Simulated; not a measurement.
The system is LaMg.

```
La Mg
1.0
     3.96500    0.00000    0.00000
     0.00000    3.96500    0.00000
     0.00000    0.00000    3.96500
La Mg
1 1
Direct
  0.50000 0.50000 0.50000
  0.00000 0.00000 0.00000
```

* Program: an electronic-structure code
* Task: relaxation of cell and atoms
* Functional: PBEsol
* Dispersion: D4
* Potentials or basis: built-in PAW
* Cutoff: 420 eV (not typed: the program's choice for these potentials)
* k mesh: 7 × 7 × 7
* Occupations: fermi-dirac, width 0.05 eV
* Spin: no spin polarisation

At the start: volume 31.17 Å³/atom.

Where does the relaxation end?

It ends after 4 steps and the volume is 29.44 Å³/atom (-5.5 %); space group Pm-3m (No. 221, to 0.05 Å).

Step by step:
```
step  energy change (eV)  largest force (eV/Å)  volume (Å³)
   1              0.0000                0.0000        62.33
   2             -0.0208                0.0000        59.45
   3             -0.0214                0.0000        58.88
   4             -0.0214                0.0000        58.88
```

Final structure:
```yaml
crystal:
  lattice:
    - [3.89026, 0.00000, 0.00000]
    - [0.00000, 3.89026, 0.00000]
    - [0.00000, 0.00000, 3.89026]
  atoms:
    - { symbol: La, position: [0.50000, 0.50000, 0.50000] }
    - { symbol: Mg, position: [0.00000, 0.00000, 0.00000] }
```

Caveat: the plane-wave basis is chosen anew once the cell has moved, so the energies of steps on either side of that aren't comparable; pairwise dispersion overbinds metals, which lowers pressure and volume; the PAW data sets come from PBE, with cores solved anew for the run's functional, which leaves a small shift of forces and pressure.

The PBEsol+D4 cell relaxation behind this (2 atoms in its input) took 4.4 s of wall time on 2 threads of Arm Neoverse V1, with a peak memory of 0.33 GiB. Command: `dft run input.yaml --threads 2 --pin off --max-ram 5632MiB --backend cpu --events-out ev --progress --plain --runs-dir out`. The host was shared with other jobs. The program was a development build.
